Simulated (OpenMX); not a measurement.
SmClO:

```
CELL_PARAMETERS angstrom
3.98200 0.00000 0.00000
0.00000 3.98200 0.00000
0.00000 0.00000 6.72100
ATOMIC_POSITIONS crystal
Sm 0.50000 0.00000 0.83000
Sm 0.00000 0.50000 0.17000
Cl 0.50000 0.00000 0.37000
Cl 0.00000 0.50000 0.63000
O 0.50000 0.50000 0.00000
O 0.00000 0.00000 0.00000
```

* Program: OpenMX 3.8.5
* Task: single point
* Functional: PBE
* Potentials or basis: OpenMX 2013 PBE set, Sm8.0-s3p2d2f1, Cl7.0-s2p2d1f1, O6.0-s2p2d1, grid cutoff 400 Ry
* k mesh: 7 × 7 × 5
* Occupations: fermi-dirac, width 0.05 eV
* Spin: collinear spin, ferromagnetic start
* Starting moments: [5.0, 5.0, 0.0, 0.0, 0.0, 0.0] μB

On this cell: pressure 3.1 GPa; largest force 0.877 eV/Å; net moment 10.00 μB per cell; site moments Sm +5.47; Cl -0.10; O -0.36 μB; band gap on the k mesh none (metal or under the smearing width).

The same run follows on a disturbed copy (atoms moved at random, drawn with an rms of 0.05 Å):

```
Sm Cl O
1.0
     3.98200    0.00000    0.00000
     0.00000    3.98200    0.00000
     0.00000    0.00000    6.72100
Sm Cl O
2 2 2
Direct
  0.49317 0.99497 0.82756
  0.99089 0.49934 0.17642
  0.50900 0.00153 0.37049
  0.99219 0.50398 0.62257
  0.49067 0.49839 0.99944
  0.01517 0.99959 0.00267
```

Task: What changes?

Result: The energy (extrapolated to zero smearing) moves by +0.9 meV/atom; pressure 2.5 GPa; largest force 0.709 eV/Å; net moment 10.00 μB per cell; site moments Sm +5.47; Cl -0.10; O -0.37 μB; band gap on the k mesh none (metal or under the smearing width).

Forces in eV/Å, atoms in the order of the input:
```
Sm   0.236  0.072 -0.534
Sm   0.110 -0.008  0.359
Cl  -0.131  0.005 -0.067
Cl   0.126 -0.039  0.279
O    0.364 -0.012  0.032
O   -0.705 -0.014 -0.072
```

Caveats: the magnetic or orbital state may not be the lowest; spin-orbit coupling is left out, which moves the levels of the heavy elements; the cell's inner coordinates are idealised or old, which leaves forces on the atoms; the basis of atomic orbitals isn't converged, which shifts pressures, moduli and gaps; without U or exact exchange the f levels are misplaced, which can close gaps and shift moments and volumes.

Run times: of two timed runs behind this (PBE single point; inputs of 6 atoms), the shorter took 20 min of wall time and the longer 41 min, on one thread of Arm Neoverse V1. Launch command: `openmx SmClO.dat -nt 1 > SmClO.std`. The hosts were shared, so the times are rough.
